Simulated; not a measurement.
Input and command of a calculation (plane waves; scalar-relativistic PAW potentials unless the input names others):

```yaml
crystal:
  lattice:
    - [3.1585226213, 0.0, 0.0]
    - [-1.5792613107, 2.7353608284, 0.0]
    - [0.0, 0.0, 4.6108565736]
  atoms:
    - { symbol: Mg, position: [0.0, 0.0, 0.0] }
    - { symbol: H, position: [0.3333333333, 0.6666666667, 0.4358464898] }
    - { symbol: H, position: [0.6666666667, 0.3333333333, 0.5641535102] }
    - { symbol: O, position: [0.3333333333, 0.6666666667, 0.2257283791] }
    - { symbol: O, position: [0.6666666667, 0.3333333333, 0.7742716209] }
basis:
  ecutwfc: "400 K"
kpoints:
  mp_grid: { grid: [9, 9, 6] }
hamiltonian:
  xc: pbe
  dispersion: d3bj
scf:
  occupations: { method: gaussian, width: 0.02 }
  max_iter: 80
output:
  forces: true
  eigenvalues: true
  stress: true
```

```bash
dft run input.yaml --threads 1 --pin off --max-ram 2560MiB --backend cpu --events-out ev --progress --plain --runs-dir out
```

**Question.** What is wrong with this input?

**Answer.** The program refuses it, because of a cutoff in the wrong unit (basis.ecutwfc: 420 → "400 K"). With the sound run's settings it is accepted.

Abridged log:
```
Error: inconsistent input (basis.ecutwfc, kpoints): the smallest per-k basis holds n_pw = 0 plane waves (k-point 1, counted from 0 among those solved) but the deck needs at least 13 band(s) per channel, and no run solves more bands than the smallest per-k basis has plane waves; raise basis.ecutwfc until the smallest per-k basis, which caps the automatic band count, holds at least 13 plane waves
```